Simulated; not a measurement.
# B2Ru (Pmmn): a series of runs

Aim: see how the results for B2Ru move with the level of theory and the settings. Levels: LDA, r2SCAN. Tasks: band structure.

Everything below comes from runs of the program. Logs are shortened: lines on timing, memory, paths and dates and some standing lists are left out, and cuts for length are marked.

## 1. Starting point

The structure is orthorhombic, space group Pmmn (No. 59). The conventional cell has a = 2.865 Å, b = 4.645 Å, c = 4.045 Å, α = 90.00°, β = 90.00°, γ = 90.00°. Ru (site symmetry mm2) is surrounded by 8 B at 2.16 to 2.25 Å. B (site symmetry m) is surrounded by 3 B at 1.77 to 1.90 Å.

## 2. Band structure, LDA

File input.yaml:

```yaml
crystal:
  lattice:
    - [2.865, 0.0, 0.0]
    - [0.0, 4.645, 0.0]
    - [0.0, 0.0, 4.045]
  atoms:
    - { symbol: Ru, position: [0.5, 0.5, 0.1508] }
    - { symbol: Ru, position: [0.0, 0.0, 0.8492] }
    - { symbol: B, position: [0.5, 0.691, 0.639] }
    - { symbol: B, position: [0.5, 0.309, 0.639] }
    - { symbol: B, position: [0.0, 0.191, 0.361] }
    - { symbol: B, position: [0.0, 0.809, 0.361] }
hamiltonian:
  xc: lda
  pseudopotentials: { kind: paw }
kpoints:
  mp_grid: { grid: [9, 6, 7] }
  band_path:
    path:
      - [[0.0, 0.0, 0.0], [-0.5, 0.0, 0.0], [-0.5, 0.0, -0.5], [0.0, 0.0, -0.5], [0.0, 0.0, 0.0], [0.0, -0.5, 0.0], [-0.5, -0.5, 0.0], [-0.5, -0.5, -0.5], [0.0, -0.5, -0.5], [0.0, -0.5, 0.0]]
      - [[0.0, 0.0, -0.5], [0.0, -0.5, -0.5]]
      - [[-0.5, -0.5, 0.0], [-0.5, 0.0, 0.0]]
      - [[-0.5, 0.0, -0.5], [-0.5, -0.5, -0.5]]
    npoints: 14
scf:
  occupations: { method: fermi_dirac, width: 0.05 }
  n_extra_bands: 15
output:
  forces: true
  stress: true
  eigenvalues: true
  fatbands: true
```

Potentials or basis: built-in PAW.

Launch:

```console
$ dft run input.yaml --threads 2 --pin off --max-ram 5632MiB --backend cpu --events-out ev --progress --plain --runs-dir out
```

Output:

```text
Warning: RAYON_NUM_THREADS=2 ignored (pool sized by the plan → 2); use --threads N
scf.n_extra_bands = 15 over 22 filled bands (N_el = 44.0): the run solves 37 bands
Engine: dft, aarch64-unknown-linux-gnu
Pseudopotentials: kind: paw
Pseudopotential: Ru, paw, valence charge 16, recommended cutoff 420 eV (normal), Ru.paw
Pseudopotential: B, paw, valence charge 3, recommended cutoff 420 eV (normal), B.paw
Functional definition: SPW92
  exchange = slater_x
  correlation = pw_c
Crystal: 6 atoms, lattice volume = 53.831 Å³
Basis set: ecut = 420 eV, 1051 PW (Γ)
Bands: 37, of which v1, the nominal top of the filled ones, is band 22 counted from 1 (21 counted from 0)
Symmetry: 8 space group operations
Space group: Pmmn (ITA 59), of the structure as read, at distance tolerance 3.8e-5 Å
k-points: 80 of 378
Non-local potential: Ru, projectors of the file, l = 0: 3, l = 1: 2, l = 2: 2, l = 3: 1
Non-local potential: B, projectors of the file, l = 0: 2, l = 1: 2, l = 2: 1
PAW form: soft (Blöchl's): semilocal exchange-correlation on the pseudo side does not see the compensation charge
PAW frozen core: Ru, regenerated for the run's functional, and the local potential with it (the file was generated under x = pbe(κ = 0.804, μ = 0.2195149727645171), c = pbe(β = 0.06672455060314922))
PAW frozen core: B, regenerated for the run's functional, and the local potential with it (the file was generated under x = pbe(κ = 0.804, μ = 0.2195149727645171), c = pbe(β = 0.06672455060314922))
PAW one-centre angular grid: Ru, 590 points (default); XC on 64 Gauss nodes
PAW one-centre angular grid: B, 110 points (default); XC on 64 Gauss nodes
Initial density: superposition of atomic densities (neutral atoms: chi_scale 0, normalization atom), corrected by the library's trained network
Initial wavefunctions: pseudopotential atomic-orbital guess
Functional: x = slater, c = lda
SCF iter   1: F=—  HF=-12117.458979 eV  |F-HF|=—  |Δ(HF+E_count)|=         —  Δρ=7.05e-3  dr2=1.08e-2  ethr=1.77e-3  ⟨swp⟩=6.0  Hψ=13006  notcnv=0  defer=46
preconditioner: auto → Kerker (q_TF=auto, 2.638 Å⁻¹)  [metal: Δε(μ)=0.023 eV  Ē_g=12.660 eV  σ=0.050 eV  W_gap=0.11  n_scr=14 (ndim 8)  ℏωp=26.8 eV  f_vac=0.000  D(μ)=1.46/eV (n_scr^D=10)]
SCF iter   2: F=—  HF=-12117.457329 eV  |F-HF|=—  |Δ(HF+E_count)|=   1.65e-3  Δρ=3.81e-3  dr2=3.92e-3  ethr=2.46e-5  ⟨swp⟩=2.0  Hψ=3918  notcnv=0  defer=416
SCF iter   3: F=—  HF=-12117.456491 eV  |F-HF|=—  |Δ(HF+E_count)|=   8.38e-4  Δρ=4.43e-4  dr2=1.81e-4  ethr=8.90e-6  ⟨swp⟩=2.1  Hψ=3587  notcnv=0  defer=416
SCF iter   4: F=—  HF=-12117.456450 eV  |F-HF|=—  |Δ(HF+E_count)|=   4.14e-5  Δρ=1.12e-4  dr2=7.28e-6  ethr=4.12e-7  ⟨swp⟩=2.5  Hψ=3465  notcnv=0  defer=416
SCF iter   5: F=—  HF=-12117.456450 eV  |F-HF|=—  |Δ(HF+E_count)|=   3.40e-7  Δρ=2.65e-5  dr2=3.46e-7  ethr=1.65e-8  ⟨swp⟩=2.2  Hψ=3694  notcnv=0  defer=416
SCF iter   6: F=-12117.456450 eV  HF=-12117.456450 eV  |F-HF|=1.61e-8  |Δ(HF+E_count)|=   6.90e-8  Δρ=7.90e-6  dr2=3.65e-8  ethr=2.27e-10  ⟨swp⟩=8.2  Hψ=13041  notcnv=0
SCF 1 converged in 6 iterations: F = -12117.456450 eV  dr2 = 3.65e-8
NSCF: frozen V_eff on 172 k-points
SCF converged after 6 iterations
Free energy (F): -12117.456450 eV
Harris-Foulkes:  -12117.456450 eV  (|F-HF|=1.61e-8)
Internal energy: -12117.444554 eV  (E = F + TS)
E sigma→0 (E₀):  -12117.450502 eV
Entropy (-TS):   -0.011897 eV (-1.983 meV/atom)
Fermi energy:    17.397109 eV
--- Per-component energies (eV) ---
  E_band       = -200.339231
  E_kinetic    = 1225.036466
  E_local      = -3417.204491  (includes V_loc(G=0)·N_el)
  E_nonlocal   = 743.428855
  E_hartree    = 1171.048944
  E_xc         = -508.998139
  E_vxc        = -632.728104  (∫ρ·V_xc dr)
  E_paw        = -6972.399540  (= ΣΔE_a)
  E_vpaw       = -460.965209  (= ΣTr[D̂ρ^β])
  E_aug_tail   = -0.000523  (compensation charges beyond the density's cutoff)
  E_ewald      = -4359.682833
  E_core_change = 1.326707  (= ΣΔE_core)
  E_smearing   = -0.011897  (= −TS)
  E_closure    = 0.000000  (closes the sum)
  Σ components = -12117.456450   (vs F -12117.456450, Δ=0.00e0)
--- Forces (eV/Å), atoms counted from 1 ---
  atom   1  Ru     0.00000000     0.00000000     0.45128669
  atom   2  Ru     0.00000000     0.00000000    -0.45128669
  atom   3  B      0.00000000     0.43928369    -0.13581770
  atom   4  B      0.00000000    -0.43928369    -0.13581770
  atom   5  B      0.00000000     0.43928369     0.13581770
  atom   6  B      0.00000000    -0.43928369     0.13581770
  max |Σ_I F_I| component: 5.55e-17 eV/Å
--- Stress (GPa, compression-positive) ---
      -11.384197       0.000000       0.000000
        0.000000      -8.744225       0.000000
        0.000000       0.000000     -11.356053
  P = ⅓ Tr σ = -10.4948 GPa (-104.948 kbar)
--- Band table (eV; the first three rows and the last of 80) ---
  k-point 0: bands = ["-56.0146", "-55.9831", "-26.3536", "-26.3145", "-26.1345", "-25.8978", "-25.8417", "-25.7759", "3.5480", "7.4985", "8.6472", "10.7290", "11.0663", "12.2240", "12.9652", "13.4041", "13.5246", "14.2827", "14.3688", "15.1826", "15.6505", "16.2852", "17.3793", "19.1672", "21.2069", "21.7220", "21.7575", "22.3865", "23.3775", "24.8922", "24.9736", "25.6373", "27.7152", "28.4407", "29.2332", "30.3575", "30.4785"]
  k-point 1: bands = ["-56.0145", "-55.9831", "-26.3534", "-26.3175", "-26.1333", "-25.8991", "-25.8411", "-25.7763", "3.7179", "7.6718", "8.4914", "10.4000", "11.1484", "12.6273", "12.9777", "13.0520", "13.6285", "13.9716", "14.1996", "15.2956", "15.6932", "16.1228", "17.8303", "18.8044", "21.3102", "21.4036", "21.6851", "22.0802", "23.4030", "24.7268", "25.0469", "26.0533", "28.3654", "28.6168", "29.3352", "30.4821", "30.5481"]
  k-point 2: bands = ["-56.0142", "-55.9833", "-26.3523", "-26.3251", "-26.1306", "-25.9022", "-25.8397", "-25.7773", "4.1730", "7.9867", "8.2066", "9.7993", "11.2312", "12.6569", "12.9854", "13.4929", "13.6289", "13.6418", "13.9242", "15.3233", "15.6371", "15.6977", "17.7490", "18.9192", "19.8475", "21.6132", "21.9829", "22.7627", "23.2402", "24.3058", "25.2934", "26.4504", "28.9962", "29.0438", "29.3304", "30.5908", "31.0967"]
  k-point 79: bands = ["-55.9726", "-55.9726", "-26.3100", "-26.3100", "-26.1472", "-26.1472", "-25.9450", "-25.9450", "7.8384", "7.8384", "8.8976", "8.8976", "10.8799", "10.8799", "13.0976", "13.0976", "13.6396", "13.6396", "14.7024", "14.7024", "14.8791", "14.8791", "18.1000", "18.1000", "18.8883", "18.8883", "23.1288", "23.1288", "24.1859", "24.1859", "26.9355", "26.9355", "28.8044", "28.8044", "31.0813", "31.0813", "31.9235"]
```

It took 9.1 s on 2 threads of Arm Neoverse V2, shared host; peak memory 0.4 GiB.

Results:

- Free energy: -12117.4565 eV
- Pressure: -10.5 GPa
- Largest force: 0.460 eV/Å
- Band gap on the k mesh: none (metal or under the smearing width)

Forces in eV/Å, atoms in the order of the input:
```
Ru   0.000  0.000  0.451
Ru   0.000  0.000 -0.451
B    0.000  0.439 -0.136
B    0.000 -0.439 -0.136
B    0.000  0.439  0.136
B    0.000 -0.439  0.136
```

Levels at the corners of the path, in eV from the Fermi level:
| point | band 19 | band 20 | band 21 | band 22 | band 23 | band 24 | band 25 | band 26 |
| --- | --- | --- | --- | --- | --- | --- | --- | --- |
| Γ | -3.03 | -2.21 | -1.75 | -1.11 | -0.02 | 1.77 | 3.81 | 4.32 |
| X | -2.24 | -2.24 | 0.57 | 0.57 | 1.68 | 1.68 | 1.73 | 1.73 |
| S | -3.01 | -3.01 | -0.21 | -0.21 | -0.16 | -0.16 | 1.11 | 1.11 |
| Y | -2.50 | -2.33 | -1.89 | -1.86 | -0.74 | 0.80 | 2.87 | 4.16 |
| Γ | -3.03 | -2.21 | -1.75 | -1.11 | -0.02 | 1.77 | 3.81 | 4.32 |
| Z | -2.93 | -2.93 | -2.17 | -2.17 | 2.19 | 2.19 | 2.54 | 2.54 |
| U | -3.69 | -3.69 | -0.31 | -0.31 | 1.40 | 1.40 | 3.44 | 3.44 |
| R | -3.15 | -3.15 | -2.36 | -2.36 | 0.94 | 0.94 | 1.08 | 1.08 |
| T | -2.70 | -2.70 | -1.33 | -1.33 | 0.29 | 0.29 | 2.77 | 2.77 |
| Z | -2.93 | -2.93 | -2.17 | -2.17 | 2.19 | 2.19 | 2.54 | 2.54 |
| Y | -2.50 | -2.33 | -1.89 | -1.86 | -0.74 | 0.80 | 2.87 | 4.16 |
| T | -2.70 | -2.70 | -1.33 | -1.33 | 0.29 | 0.29 | 2.77 | 2.77 |
| U | -3.69 | -3.69 | -0.31 | -0.31 | 1.40 | 1.40 | 3.44 | 3.44 |
| X | -2.24 | -2.24 | 0.57 | 0.57 | 1.68 | 1.68 | 1.73 | 1.73 |
| S | -3.01 | -3.01 | -0.21 | -0.21 | -0.16 | -0.16 | 1.11 | 1.11 |
| R | -3.15 | -3.15 | -2.36 | -2.36 | 0.94 | 0.94 | 1.08 | 1.08 |

Caveat: the PAW data sets come from PBE, with cores solved anew for the run's functional, which leaves a small shift of forces and pressure.

## 3. Band structure, r2SCAN

Edit input.yaml of step 2 so:

```diff
@@ -13,3 +13,3 @@
 hamiltonian:
-  xc: lda
+  xc: r2scan
   pseudopotentials: { kind: paw }
@@ -31,2 +31,2 @@
   eigenvalues: true
-  fatbands: true
+  fatbands: false
```

Potentials or basis: built-in PAW.

Launch:

```console
$ dft run input.yaml --threads 2 --pin off --max-ram 5632MiB --backend cpu --events-out ev --progress --plain --runs-dir out
```

Output:

```text
Warning: RAYON_NUM_THREADS=2 ignored (pool sized by the plan → 2); use --threads N
scf.n_extra_bands = 15 over 22 filled bands (N_el = 44.0): the run solves 37 bands
[... 2 set-up lines as earlier in the session ...]
Pseudopotential: Ru, paw, valence charge 16, recommended cutoff 500 eV (meta_gga), Ru.paw
Pseudopotential: B, paw, valence charge 3, recommended cutoff 500 eV (meta_gga), B.paw
[... 68 lines left out ...]
        0.000000       0.000000      -1.292859
  P = ⅓ Tr σ = -0.9767 GPa (-9.767 kbar)
--- Band table (eV; the first three rows and the last of 80) ---
  k-point 0: bands = ["-58.1340", "-58.0997", "-27.6191", "-27.5784", "-27.4250", "-27.1713", "-27.1202", "-27.0505", "2.8359", "7.1224", "8.1758", "10.6495", "11.0644", "12.1678", "13.0252", "13.4709", "13.6169", "14.3379", "14.4749", "15.2741", "15.7287", "16.4831", "17.6579", "19.4823", "21.7455", "22.1417", "22.3621", "22.9422", "24.0810", "25.6373", "25.6664", "26.4250", "28.7643", "29.6613", "30.1400", "31.3593", "31.7776"]
  k-point 1: bands = ["-58.1339", "-58.0998", "-27.6190", "-27.5820", "-27.4235", "-27.1729", "-27.1195", "-27.0509", "3.0128", "7.2979", "8.0159", "10.3122", "11.1439", "12.5923", "13.0297", "13.1097", "13.7259", "14.0104", "14.2926", "15.3951", "15.7785", "16.3158", "18.1305", "19.1262", "21.7466", "21.9084", "22.3181", "22.5658", "24.1112", "25.4040", "25.8282", "26.9023", "29.4271", "29.8544", "30.3256", "31.5072", "31.7564"]
  k-point 2: bands = ["-58.1336", "-58.1000", "-27.6180", "-27.5908", "-27.4202", "-27.1766", "-27.1180", "-27.0520", "3.4830", "7.6087", "7.7198", "9.7028", "11.2272", "12.6953", "13.0391", "13.5070", "13.6293", "13.7294", "14.0358", "15.4129", "15.7271", "15.8763", "18.0229", "19.2748", "20.2512", "22.2317", "22.4708", "23.3137", "23.9393", "24.9767", "26.0967", "27.3576", "30.0765", "30.2697", "30.3638", "31.7250", "32.2869"]
  k-point 79: bands = ["-58.0883", "-58.0883", "-27.5738", "-27.5738", "-27.4446", "-27.4446", "-27.2231", "-27.2231", "7.4074", "7.4074", "8.5117", "8.5117", "10.8013", "10.8013", "13.1611", "13.1611", "13.7070", "13.7070", "14.8016", "14.8016", "14.9752", "14.9752", "18.4090", "18.4090", "19.2231", "19.2231", "23.7048", "23.7048", "24.9421", "24.9421", "27.6888", "27.6888", "29.8623", "29.8623", "32.2752", "32.2752", "33.1399"]
```

bands.tsv:

```text
# k_distance	band_0	band_1	band_2	band_3	band_4	band_5	band_6	band_7	band_8	band_9	band_10	band_11	band_12	band_13	band_14	band_15	band_16	band_17	band_18	band_19	band_20	band_21	band_22	band_23	band_24	band_25	band_26	band_27	band_28	band_29	band_30	band_31	band_32	band_33	band_34	band_35	band_36
[... 197 lines left out ...]
10.198165	-75.740444	-75.740444	-45.225453	-45.225453	-45.106429	-45.106429	-44.876563	-44.876563	-9.766964	-9.766964	-9.530103	-9.530103	-7.056947	-7.056947	-4.270444	-4.270444	-3.704825	-3.704825	-3.323705	-3.323705	-2.525003	-2.525003	0.990748	0.990748	1.149408	1.149408	6.092163	6.092163	7.381841	7.381841	9.839687	9.839687	12.723107	12.723107	14.690337	14.690337	15.805236
```

It took 15 s on 2 threads of Arm Neoverse V2, shared host; peak memory 0.53 GiB.

What came out:

```
Free energy            : -12409.4766 eV
Pressure               : -1.0 GPa
Largest force          : 0.480 eV/Å
Band gap on the k mesh : none (metal or under the smearing width)
```

Forces in eV/Å, atoms in the order of the input:
```
Ru   0.000  0.000  0.480
Ru   0.000  0.000 -0.480
B    0.000  0.443 -0.144
B    0.000 -0.443 -0.144
B    0.000  0.443  0.144
B    0.000 -0.443  0.144
```

Stress tensor (GPa, compression positive):
```
-2.21  0.00  0.00
 0.00  0.57  0.00
 0.00  0.00 -1.29
```

Levels at the corners of the path, in eV from the Fermi level:
| point | band 20 | band 21 | band 22 | band 23 | band 24 | band 25 |
| --- | --- | --- | --- | --- | --- | --- |
| Γ | -2.38 | -1.92 | -1.17 | 0.00 | 1.83 | 4.09 |
| X | -2.38 | 0.57 | 0.57 | 1.79 | 1.79 | 1.81 |
| S | -3.18 | -0.21 | -0.21 | -0.12 | -0.12 | 1.16 |
| Y | -2.43 | -2.06 | -2.02 | -0.79 | 0.88 | 3.04 |
| Γ | -2.38 | -1.92 | -1.17 | 0.00 | 1.83 | 4.09 |
| Z | -3.09 | -2.35 | -2.35 | 2.33 | 2.33 | 2.73 |
| U | -3.88 | -0.36 | -0.36 | 1.52 | 1.52 | 3.62 |
| R | -3.32 | -2.53 | -2.53 | 0.99 | 0.99 | 1.15 |
| T | -2.87 | -1.44 | -1.44 | 0.34 | 0.34 | 3.00 |
| Z | -3.09 | -2.35 | -2.35 | 2.33 | 2.33 | 2.73 |
| Y | -2.43 | -2.06 | -2.02 | -0.79 | 0.88 | 3.04 |
| T | -2.87 | -1.44 | -1.44 | 0.34 | 0.34 | 3.00 |
| U | -3.88 | -0.36 | -0.36 | 1.52 | 1.52 | 3.62 |
| X | -2.38 | 0.57 | 0.57 | 1.79 | 1.79 | 1.81 |
| S | -3.18 | -0.21 | -0.21 | -0.12 | -0.12 | 1.16 |
| R | -3.32 | -2.53 | -2.53 | 0.99 | 0.99 | 1.15 |

Caveat: the PAW data sets come from PBE, with cores solved anew for the run's functional, which leaves a small shift of forces and pressure.
